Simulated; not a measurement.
The system is ZnAg.

```
Ag Zn
1.0
     3.15600    0.00000    0.00000
     0.00000    3.15600    0.00000
     0.00000    0.00000    3.15600
Ag Zn
1 1
Direct
  0.00000 0.00000 0.00000
  0.50000 0.50000 0.50000
```

- Program: an electronic-structure code
- Task: relaxation of cell and atoms
- Functional: PBEsol
- Potentials or basis: built-in PAW
- Cutoff: 420 eV (not typed: the program's choice for these potentials)
- k mesh: 8 × 8 × 8
- Occupations: fermi-dirac, width 0.05 eV
- Spin: no spin polarisation

At the start: volume 15.72 Å³/atom.

Question: Where does the relaxation end?

Answer: It ends after 5 steps and the volume is 15.18 Å³/atom (-3.4 %); space group Pm-3m (No. 221, to 0.05 Å).

Step by step:
```
step  energy change (eV)  largest force (eV/Å)  volume (Å³)
   1              0.0000                0.0000        31.43
   2             -0.0122                0.0000        30.09
   3             -0.0130                0.0000        30.39
   4             -0.0130                0.0000        30.37
   5             -0.0125                0.0000        30.37
```

Final structure:
```cif
data_structure
_symmetry_space_group_name_H-M 'P 1'
_symmetry_Int_Tables_number 1
_cell_length_a 3.1198
_cell_length_b 3.1198
_cell_length_c 3.1198
_cell_angle_alpha 90.000
_cell_angle_beta 90.000
_cell_angle_gamma 90.000
_cell_volume 30.37
loop_
_atom_site_label
_atom_site_type_symbol
_atom_site_fract_x
_atom_site_fract_y
_atom_site_fract_z
_atom_site_occupancy
Ag1 Ag 0.00000 0.00000 0.00000 1
Zn1 Zn 0.50000 0.50000 0.50000 1
```

Caveat: the plane-wave basis is chosen anew once the cell has moved, so the energies of steps on either side of that aren't comparable; the PAW data sets come from PBE, with cores solved anew for the run's functional, which leaves a small shift of forces and pressure.

Timing: the PBEsol cell relaxation behind this (2 atoms in its input) took 4.1 s of wall time on 2 threads of Arm Neoverse V2, with a peak memory of 0.31 GiB. The command was `dft run input.yaml --threads 2 --pin off --max-ram 5632MiB --backend cpu --events-out ev --progress --plain --runs-dir out`. The host was shared, and the program was a development build.
